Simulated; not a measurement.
**TiNi: the effect of functional**

Crystal: TiNi.

```
Ni Ti
1.0
     2.79989    0.00000    0.00000
    -0.00131    4.17109    0.00000
    -0.45186   -0.00906    4.64906
Ni Ti
2 2
Direct
  0.02096 0.24946 0.17805
  0.97904 0.75054 0.82195
  0.56461 0.74955 0.28832
  0.43539 0.25045 0.71168
```

The cell is a database's computed one.

Alike in all runs:

| Property | Result |
| --- | --- |
| Program | unnamed code |
| Task | band structure |
| Potentials or basis | all-electron LAPW, scalar-relativistic |
| Basis error allowed | 0.002 eV/atom |
| k mesh | 10 × 7 × 6 |
| Occupations | fermi-dirac, width 0.05 eV |
| Spin | collinear spin, ferromagnetic start |
| Starting moments | [1.0, 1.0, 1.0, 1.0] μB |

Q: One run gave: pressure -3.7 GPa; largest force 0.31 eV/Å. Which functional did it use?
A. r2SCAN
B. LDA
C. PBEsol

A: A.

```csv
functional,cutoff,pressure (GPa),largest force (eV/Å)
PBEsol,272 eV (chosen from the basis error),-6.5,0.26
LDA,271 eV (chosen from the basis error),-12.0,0.33
r2SCAN,272 eV (chosen from the basis error),-3.7,0.31
```

Caveats: the starting moments weren't kept.

Wall-clock times with 4 atoms in the input: LDA band structure, 88 s; PBEsol band structure, 96 s; r2SCAN band structure, 2.8 min. They ran on 4 threads of Arm Neoverse V2. The times give a sense of scale, and aren't a controlled comparison. The hosts were shared with other jobs. The program was a development build.
